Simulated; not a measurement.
Crystal: FePt3 (Isoferroplatinum).

```
CELL_PARAMETERS angstrom
3.86400 0.00000 0.00000
0.00000 3.86400 0.00000
0.00000 0.00000 3.86400
ATOMIC_POSITIONS crystal
Pt 0.50000 0.50000 0.00000
Pt 0.50000 0.00000 0.50000
Pt 0.00000 0.50000 0.50000
Fe 0.00000 0.00000 0.00000
```

Base run:

- Program: an electronic-structure code
- Functional: RPBE
- Potentials or basis: built-in PAW
- Cutoff: 420 eV (not typed: the program's choice for these potentials)
- k mesh: 7 × 7 × 7
- Occupations: fermi-dirac, width 0.05 eV
- Spin: collinear spin, ferromagnetic start
- Starting moments: [0.0, 0.0, 0.0, 3.0] μB

Its results: band gap on the k mesh none (metal or under the smearing width); pressure 14.1 GPa; net moment 4.38 μB per cell; site moments Pt +0.39; Fe +3.29 μB.

**Question.** The run is repeated on the same cell with these changes: functional from RPBE to PBE; occupations from fermi-dirac, width 0.05 eV to gaussian, width 0.027 eV. What comes out?

**Answer.** Band gap on the k mesh none (metal or under the smearing width); pressure 9.7 GPa; net moment 4.49 μB per cell; site moments Pt +0.43; Fe +3.28 μB.

Caveats: spin-orbit coupling is left out, which moves the levels of the heavy elements (some runs); the PAW data sets come from PBE, with cores solved anew for the run's functional, which leaves a small shift of forces and pressure (some runs).

Wall-clock times with 4 atoms in the input: PBE single point, 2.8 s on 2 threads of Intel Xeon 6975P-C (Granite Rapids); RPBE band structure, 12 s on 2 threads of Intel Xeon Platinum 8175M (Skylake/Cascade Lake). Each time covers all that its run computed. The hosts were shared, and the program was a development build.
